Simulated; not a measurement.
The system is HgS.

```
Hg S
1.0
     0.00000    2.92585    2.92585
     2.92585    0.00000    2.92585
     2.92585    2.92585    0.00000
Hg S
1 1
Cartesian
  0.0000 0.0000 0.0000
  4.3888 4.3888 4.3888
```

Measurements of this composition are mostly on another form, of space group No. 152.

Base run:

- Program: an electronic-structure code
- Functional: LDA
- Potentials or basis: all-electron LAPW, relativistic spinors
- Cutoff: 249 eV (chosen from the basis error)
- Basis error allowed: 0.001 eV/atom
- k mesh: 6 × 6 × 6
- Occupations: fermi-dirac, width 0.05 eV
- Spin: spin-orbit coupling, no magnetisation

Its results: band gap on the k mesh 0.11 eV, direct; pressure -2.0 GPa.

Q: The run is repeated on the same cell with these changes: functional from LDA to PBE. What comes out?

A: Band gap on the k mesh 0.11 eV, direct; pressure 3.6 GPa.

PBE binds less tightly than LDA, so the same cell stands under more pressure.

Time and hardware: of two timed runs behind this (inputs of 2 atoms), the shorter needed 95 s of wall time and the longer 97 s, on one thread of Arm Neoverse V2. The hosts were shared, and the program was a development build.
